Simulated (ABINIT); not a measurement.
# MnSe: single point with LDA

MnSe:

```
Se Mn
1.0
     0.00000    2.82510    2.82510
     2.82510    0.00000    2.82510
     2.82510    2.82510    0.00000
Se Mn
1 1
Direct
  0.75000 0.75000 0.75000
  0.00000 0.00000 0.00000
```

The cell isn't the ideal one: cell relaxed.

| Property | Result |
| --- | --- |
| Program | ABINIT 10.8.3 (patched build) |
| Task | single point |
| Functional | LDA |
| Potentials or basis | PseudoDojo NC SR LDA v0.4.1 standard |
| Cutoff | 1306 eV |
| k mesh | 6 × 6 × 6 |
| Occupations | fermi-dirac, width 0.05 eV |
| Spin | collinear spin, ferromagnetic start |
| Starting moments | [0.0, 4.0] μB |

The pressure is 0.0 GPa, the band gap on the k mesh is none (metal or under the smearing width) and the net moment is 4.49 μB per cell. The site moments are Se +0.05; Mn +3.78 μB and the valence electrons inside the program's atomic spheres are Se 13.30; Mn 12.85.

Levels at points of the mesh, in eV from the Fermi level:
Spin up:
| k point | band 15 | band 16 | band 17 | band 18 | band 19 | band 20 | band 21 |
| --- | --- | --- | --- | --- | --- | --- | --- |
| (0.00, 0.00, 0.00) | -2.85 | 0.96 | 0.96 | 0.96 | 1.19 | 5.94 | 5.94 |
| (0.50, 0.00, 0.00) | -2.75 | -2.52 | -0.24 | -0.24 | 3.02 | 6.44 | 6.44 |
| (0.50, 0.50, 0.00) | -2.65 | -2.39 | -1.80 | -1.80 | 2.84 | 4.35 | 10.17 |
Spin down:
```
           k point  band 11  band 12  band 13  band 14  band 15  band 16
(0.00, 0.00, 0.00)    -3.06    -3.06    -3.06     0.66     0.66     1.82
(0.50, 0.00, 0.00)    -5.22    -2.97    -2.97     0.70     0.77     0.77
(0.50, 0.50, 0.00)    -5.13    -3.09    -3.09    -0.24     0.67     1.03
```

Wall time 43 s on 4 MPI ranks on Arm Neoverse V2, with other jobs on the host, peak memory 0.44 GiB a rank.

Caveat: a cell with one magnetic atom can't hold antiferromagnetic order, which such compounds often take; semilocal functionals often make such compounds metallic where correlation or magnetic order opens a gap, which also shifts bond lengths.
